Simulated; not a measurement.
The system is SiO2.

```
Si O
1.0
     5.06052    0.00000    0.00000
    -2.53026    4.38254    0.00000
     0.00000    0.00000    5.54135
Si O
3 6
Direct
  0.50000 0.00000 0.00000
  0.50000 0.50000 0.66667
  0.00000 0.50000 0.33333
  0.20861 0.79139 0.16667
  0.20861 0.41721 0.50000
  0.41721 0.20861 0.83333
  0.79139 0.20861 0.16667
  0.79139 0.58279 0.50000
  0.58279 0.79139 0.83333
```

The cell comes from a database or a generator and needn't be the stable form of this composition.

Base run:

- Program: an electronic-structure code
- Functional: PBEsol
- Potentials or basis: built-in PAW
- Cutoff: 420 eV (not typed: the program's choice for these potentials)
- k mesh: 6 × 6 × 5
- Occupations: fermi-dirac, width 0.05 eV
- Spin: no spin polarisation

Its results: band gap on the k mesh 5.62 eV, indirect (least direct gap 5.82 eV); pressure 2.4 GPa; largest force 0.162 eV/Å.

**Question.** The run is repeated on the same cell with these changes: functional from PBEsol to r2SCAN; cutoff from 420 eV (not typed: the program's choice for these potentials) to 500 eV (not typed: the program's choice for these potentials). What comes out?

**Answer.** Band gap on the k mesh 6.30 eV, indirect (least direct gap 6.49 eV); pressure 0.1 GPa; largest force 0.031 eV/Å.

r2SCAN gives the wider gap, since meta-GGAs in the generalised Kohn-Sham scheme recover part of the derivative discontinuity.

Caveats: the PAW data sets come from PBE, with cores solved anew for the run's functional, which leaves a small shift of forces and pressure.

Wall times with 9 atoms in the input: r2SCAN band structure, 14 s; PBEsol band structure, 16 s. They ran on 4 threads of Arm Neoverse V2. Launch command: `dft run input.yaml --threads 4 --pin off --max-ram 11264MiB --backend cpu --events-out ev --progress --plain --runs-dir out`. Each time covers all that its run computed. The hosts were shared with other jobs. The program was a development build.
